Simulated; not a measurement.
Here is a calculation.

Contents of input.yaml:

```yaml
crystal:
  lattice:
    - [1.9998985427, 1.154641962, 3.1223286876]
    - [-1.9998985427, 1.154641962, 3.1223286876]
    - [0.0, -2.309283924, 3.1223286876]
  atoms:
    - { symbol: Bi, position: [0.007272, 0.007272, 0.007272] }
    - { symbol: O, position: [0.267728, 0.267728, 0.267728] }
hamiltonian:
  xc: r2scan
  pseudopotentials: { kind: paw }
kpoints:
  mp_grid: { grid: [8, 8, 8] }
scf:
  occupations: { method: fermi_dirac, width: 0.05 }
output:
  forces: true
  stress: true
  eigenvalues: true
relax:
  f_tol: 0.01
  max_steps: 40
  cell: { stress_tol: 0.05 }
```

Potentials or basis: built-in PAW.

The run is started by

```sh
$ dft run input.yaml --threads 2 --pin off --max-ram 5632MiB --backend cpu --events-out ev --progress --plain --runs-dir out
```

Question: What does it give for the band gap on the k mesh?

Answer: None (metal or under the smearing width).

Question: Predict the relaxed cell.

Answer: a = 3.807 Å, b = 3.807 Å, c = 3.807 Å, α = 63.44°, β = 63.44°, γ = 63.44°.

Question: Estimate the space group after relaxing (to 0.05 Å).

Answer: R3m (No. 160).

Question: Estimate the relaxed volume.

Answer: 20.99 Å³/atom.

Step by step:
```csv
step,energy change (eV),largest force (eV/Å),volume (Å³)
1,0.0000,0.0228,43.26
2,-0.0032,0.0403,41.44
3,-0.0072,0.0298,42.23
4,-0.0075,0.0251,42.20
5,-0.0084,0.0001,42.03
6,-0.0085,0.0016,41.98
7,-0.0081,0.0013,41.98
```

Caveat: the plane-wave basis is chosen anew once the cell has moved, so the energies of steps on either side of that aren't comparable; spin-orbit coupling is left out, which moves the levels of the heavy elements; an odd number of electrons without spin polarisation forces a metal; a magnetic or distorted state may lie lower; the PAW data sets come from PBE, with cores solved anew for the run's functional, which leaves a small shift of forces and pressure.

Timing: the r2SCAN cell relaxation behind this (2 atoms in its input) took 31 s of wall time on 2 threads of Arm Neoverse V2, with a peak memory of 0.5 GiB. The host was shared with other jobs. The program was a development build.
